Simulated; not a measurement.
# YTe (Fm-3m): a series of runs, part 2 of 2

Earlier steps stand in the parts before.

## 4. Relaxation of cell and atoms, r2SCAN+U

Contents of input.yaml:

```yaml
crystal:
  lattice:
    - [0.0, 3.04, 3.04]
    - [3.04, 0.0, 3.04]
    - [3.04, 3.04, 0.0]
  atoms:
    - { symbol: Te, position: [0.0, 0.0, 0.0] }
    - { symbol: "Y", position: [0.5, 0.5, 0.5] }
hamiltonian:
  xc: r2scan
  pseudopotentials: { kind: paw }
  hubbard: { sites: [{ species: "Y", l: d, u_eff: 2.0 }] }
kpoints:
  mp_grid: { grid: [8, 8, 8] }
scf:
  occupations: { method: fermi_dirac, width: 0.05 }
output:
  forces: true
  stress: true
  eigenvalues: true
  write_density: true
  write_potential: true
  elf: true
  volumetric_format: npy
relax:
  f_tol: 0.01
  max_steps: 40
  cell: { stress_tol: 0.05 }
```

Potentials or basis: built-in PAW.

Command:

```console
> dft run input.yaml --threads 2 --pin off --max-ram 5632MiB --backend cpu --events-out ev --progress --plain --runs-dir out
```

The log of the run:

```text
Warning: RAYON_NUM_THREADS=2 ignored (pool sized by the plan → 2); use --threads N
Te: projections on atomic orbitals take those of the free atom [Kr] 4d10 5s2 5p4, of charge +0.00 (hamiltonian.pseudopotentials.projection_atoms); the dataset's partial waves leave at most 7.8e-6 of an orbital's norm unspanned inside its sphere
Y: projections on atomic orbitals take those of the free atom [Ar 3d10] 4s2 4p6 4d1 5s2, of charge +0.00 (hamiltonian.pseudopotentials.projection_atoms); the dataset's partial waves leave at most 3.7e-6 of an orbital's norm unspanned inside its sphere
Engine: dft, aarch64-unknown-linux-gnu
Pseudopotentials: kind: paw
Pseudopotential: Te, paw, valence charge 16, recommended cutoff 500 eV (meta_gga), Te.paw
Pseudopotential: Y, paw, valence charge 11, recommended cutoff 500 eV (meta_gga), Y.paw
Functional definition: r2SCAN
  parameter k0 = 0.174
  parameter k1 = 0.065
  parameter a1 = 4.9479
  exchange = r2scan_x(k0 = k0, k1 = k1, a1 = a1)
  correlation = r2scan_c
Crystal: 2 atoms, lattice volume = 56.189 Å³
Basis set: ecut = 500 eV, 1411 PW (Γ), exchange–correlation on 128×128×128 points (64 copies of the dense FFT grid, shifted against one another)
Bands: 18, of which v1, the nominal top of the filled ones, is band 14 counted from 1 (13 counted from 0)
Symmetry: 48 space group operations
Space group: Fm-3m (ITA 225), of the structure as read, at distance tolerance 3.8e-5 Å
k-points: 29 of 512
Non-local potential: Te, projectors of the file, l = 0: 2, l = 1: 2, l = 2: 2, l = 3: 2
Non-local potential: Y, projectors of the file, l = 0: 3, l = 1: 2, l = 2: 2, l = 3: 1
[... 89 lines left out ...]
  E_vpaw       = -442.427176  (= ΣTr[D̂ρ^β])
  E_aug_tail   = -0.000034  (compensation charges beyond the density's cutoff)
  E_vtau       = 18.666398  (kinetic-family band-sum trace: ∫τ·v_τ [+ j·A + Jᵃ·Aᵃ] dr)
  E_ewald      = -2439.603700
  E_core_change = 0.130902  (= ΣΔE_core)
  E_smearing   = -0.013852  (= −TS)
  E_closure    = -0.000000  (closes the sum)
  Σ components = -10855.891091   (vs F -10855.891091, Δ=0.00e0)
--- Forces (eV/Å), atoms counted from 1 ---
  atom   1  Te    -0.00000000     0.00000000    -0.00000000
  atom   2  Y      0.00000000    -0.00000000     0.00000000
  max |Σ_I F_I| component: 1.76e-29 eV/Å
--- Stress (GPa, compression-positive) ---
       -0.029265      -0.000000      -0.000000
       -0.000000      -0.029265       0.000000
       -0.000000       0.000000      -0.029265
  P = ⅓ Tr σ = -0.0293 GPa (-0.293 kbar)
--- Band table (eV; the first three rows and the last of 29) ---
  k-point 0: bands = ["-34.3446", "-27.0628", "-27.0628", "-27.0344", "-27.0344", "-27.0344", "-13.6386", "-13.6386", "-13.6386", "-2.0138", "9.0461", "9.0461", "9.0461", "11.8889", "11.8889", "11.8889", "12.4645", "12.4645"]
  k-point 1: bands = ["-34.3438", "-27.0630", "-27.0630", "-27.0344", "-27.0344", "-27.0344", "-13.6537", "-13.6388", "-13.6388", "-1.8879", "8.1738", "8.6856", "8.6856", "12.0422", "12.1121", "12.1121", "13.0352", "13.0352"]
  k-point 2: bands = ["-34.3412", "-27.0636", "-27.0636", "-27.0344", "-27.0342", "-27.0342", "-13.6898", "-13.6394", "-13.6394", "-1.5572", "6.7637", "8.0716", "8.0716", "12.2426", "12.6403", "12.6403", "14.3398", "14.3398"]
  k-point 28: bands = ["-34.3389", "-27.0636", "-27.0621", "-27.0340", "-27.0340", "-27.0331", "-13.6913", "-13.6913", "-13.6690", "-0.9595", "6.7824", "6.7824", "6.9204", "12.8172", "12.8172", "13.3031", "14.4520", "14.5075"]
Occupation matrices written to <dir>
--- Relaxed structure (4 steps of the walk, 4 accepted, 1 SCFs on fresh bases) ---
  F+E_penalty+E_count = -10855.89109069 eV   max|allowed force component| = 1.016e-29 eV/Å   (the final SCF, on the basis selected at the relaxed cell)
  cell:  # Å, volume = 60.5450 Å³
    - [-6.942444206409119e-34, 3.1166115726404873, 3.1166115726404873]
    - [3.1166115726404873, 7.643057860932263e-34, 3.1166115726404873]
    - [3.1166115726404873, 3.1166115726404873, 1.464919459457482e-34]
  atoms:
    - { symbol: Te, position: [-1.1825885623429858e-33, 1.4360003971307786e-33, 7.602355043633317e-34] }
    - { symbol: Y, position: [0.5, 0.5, 0.5] }
```

rho_z.tsv:

```text
# z_ang	rho[e/angstrom^3]
# format = dft-planar-average/11
# lattice	-0.000000000	3.116611573	3.116611573
# lattice	3.116611573	0.000000000	3.116611573
# lattice	3.116611573	3.116611573	0.000000000
# sites	2
# site	52	0.000000000	-0.000000000	0.000000000
# site	39	3.116611573	3.116611573	3.116611573
0.000000	9.337925e-1
0.122432	9.020049e-1
0.244864	8.136594e-1
0.367296	6.875555e-1
0.489728	5.487999e-1
0.612160	4.219713e-1
[... 28 lines left out ...]
4.162690	8.136594e-1
4.285122	9.020049e-1
```

Wall time 19 s (2 threads of Arm Neoverse V1, shared host); peak memory 0.59 GiB.

What came out:

```
Free energy                            : -10855.8911 eV
Relaxed volume                         : 30.27 Å³/atom
Relaxed cell                           : a = 4.408 Å, b = 4.408 Å, c = 4.408 Å, α = 60.00°, β = 60.00°, γ = 60.00°
Space group after relaxing (to 0.05 Å) : Fm-3m (No. 225)
Energy gained by relaxing              : 33.1 meV/atom
Ionic steps                            : 5
Pressure after relaxing                : 0.0 GPa
Band gap on the k mesh                 : none (metal or under the smearing width)
```

Step by step:
| step | energy change (eV) | largest force (eV/Å) | volume (Å³) |
| --- | --- | --- | --- |
| 1 | 0.0000 | 0.0000 | 56.19 |
| 2 | -0.0126 | 0.0000 | 64.87 |
| 3 | -0.0644 | 0.0000 | 61.03 |
| 4 | -0.0653 | 0.0000 | 60.54 |
| 5 | -0.0661 | 0.0000 | 60.54 |

Final structure:
```
Te Y
1.0
     0.00000    3.11661    3.11661
     3.11661    0.00000    3.11661
     3.11661    3.11661    0.00000
Te Y
1 1
Direct
  0.00000 0.00000 0.00000
  0.50000 0.50000 0.50000
```

Eigenvalues of the final occupation matrices:
```
  site  spin  trace               eigenvalues
site 1     1   1.06  0.20 0.20 0.22 0.22 0.22
```

Caveat: the plane-wave basis is chosen anew once the cell has moved, so the energies of steps on either side of that aren't comparable; U without spin polarisation on a metal has little footing; the PAW data sets come from PBE, with cores solved anew for the run's functional, which leaves a small shift of forces and pressure; the U is typed as a test and isn't derived for this compound.

## 5. Relaxation of cell and atoms, r2SCAN+U

Edit input.yaml of step 4 so:

```diff
@@ -11,3 +11,3 @@
   pseudopotentials: { kind: paw }
-  hubbard: { sites: [{ species: "Y", l: d, u_eff: 2.0 }] }
+  hubbard: { sites: [{ species: "Y", l: d, u_eff: 3.0 }] }
 kpoints:
@@ -20,6 +20,2 @@
   eigenvalues: true
-  write_density: true
-  write_potential: true
-  elf: true
-  volumetric_format: npy
 relax:
```

Command:

```console
> dft run input.yaml --threads 2 --pin off --max-ram 5632MiB --backend cpu --events-out ev --progress --plain --runs-dir out
```

It took 24 s on 2 threads of Arm Neoverse V1, shared host; peak memory 0.59 GiB.

It converged, with:

| Quantity | Value |
| --- | --- |
| Free energy | -10855.0666 eV |
| Relaxed volume | 30.79 Å³/atom |
| Relaxed cell | a = 4.432 Å, b = 4.432 Å, c = 4.432 Å, α = 60.00°, β = 60.00°, γ = 60.00° |
| Space group after relaxing (to 0.05 Å) | Fm-3m (No. 225) |
| Energy gained by relaxing | 49.4 meV/atom |
| Ionic steps | 7 |
| Pressure after relaxing | 0.0 GPa |
| Band gap on the k mesh | none (metal or under the smearing width) |

The path:
| step | energy change (eV) | largest force (eV/Å) | volume (Å³) |
| --- | --- | --- | --- |
| 1 | 0.0000 | 0.0000 | 56.19 |
| 2 | -0.0657 | 0.0000 | 65.05 |
| 3 | -0.0970 | 0.0000 | 62.08 |
| 4 | -0.0978 | 0.0000 | 61.52 |
| 5 | -0.0989 | 0.0000 | 61.52 |
| 6 | -0.0989 | 0.0000 | 61.58 |
| 7 | -0.0989 | 0.0000 | 61.58 |

Final structure:
```cif
data_structure
_symmetry_space_group_name_H-M 'P 1'
_symmetry_Int_Tables_number 1
_cell_length_a 4.4325
_cell_length_b 4.4325
_cell_length_c 4.4325
_cell_angle_alpha 60.000
_cell_angle_beta 60.000
_cell_angle_gamma 60.000
_cell_volume 61.58
loop_
_atom_site_label
_atom_site_type_symbol
_atom_site_fract_x
_atom_site_fract_y
_atom_site_fract_z
_atom_site_occupancy
Te1 Te 0.00000 0.00000 0.00000 1
Y1 Y 0.50000 0.50000 0.50000 1
```

Levels at points of the mesh, in eV from the Fermi level:
```csv
k point,band 12,band 13,band 14,band 15,band 16,band 17
"(0.00, 0.00, 0.00)",-3.24,-3.24,-0.17,-0.17,-0.17,0.43
"(0.00, 0.00, -0.50)",-4.68,-4.68,0.96,1.69,1.69,1.69
"(0.00, -0.50, -0.50)",-4.34,-4.34,-1.65,0.72,1.25,2.35
```

Eigenvalues of the final occupation matrices:
```csv
site,spin,trace,eigenvalues
site 1,1,1.02,0.19 0.19 0.21 0.21 0.21
```

Caveat: the plane-wave basis is chosen anew once the cell has moved, so the energies of steps on either side of that aren't comparable; U without spin polarisation on a metal has little footing; the PAW data sets come from PBE, with cores solved anew for the run's functional, which leaves a small shift of forces and pressure; the U is typed as a test and isn't derived for this compound. Spin-orbit coupling is left out, which matters for the levels of Te.

## 6. The runs side by side

| level | U | hubbard projectors | double counting | gap on the mesh (eV) | pressure (GPa) | relaxed volume (Å³/atom) |
| --- | --- | --- | --- | --- | --- | --- |
| r2SCAN | - | - | - | none | 0.0 | 29.31 |
| r2SCAN+U | Y d U = 1 eV | ortho-atomic (the default) | fll (the default) | none | 0.0 | 29.75 |
| r2SCAN+U | Y d U = 2 eV | ortho-atomic (the default) | fll (the default) | none | 0.0 | 30.27 |
| r2SCAN+U | Y d U = 3 eV | ortho-atomic (the default) | fll (the default) | none | 0.0 | 30.79 |

Alike in all rows: task relaxation of cell and atoms; potentials or basis built-in PAW; no spin polarisation; cell relaxed; k mesh 8 × 8 × 8; cutoff (eV) 500; smearing fermi-dirac 0.05 eV.

Caveats: the plane-wave basis is chosen anew once the cell has moved, so the energies of steps on either side of that aren't comparable; the PAW data sets come from PBE, with cores solved anew for the run's functional, which leaves a small shift of forces and pressure; U without spin polarisation on a metal has little footing (some runs); the U is typed as a test and isn't derived for this compound (some runs).

Absolute energies hang on the potentials; compare differences alone.
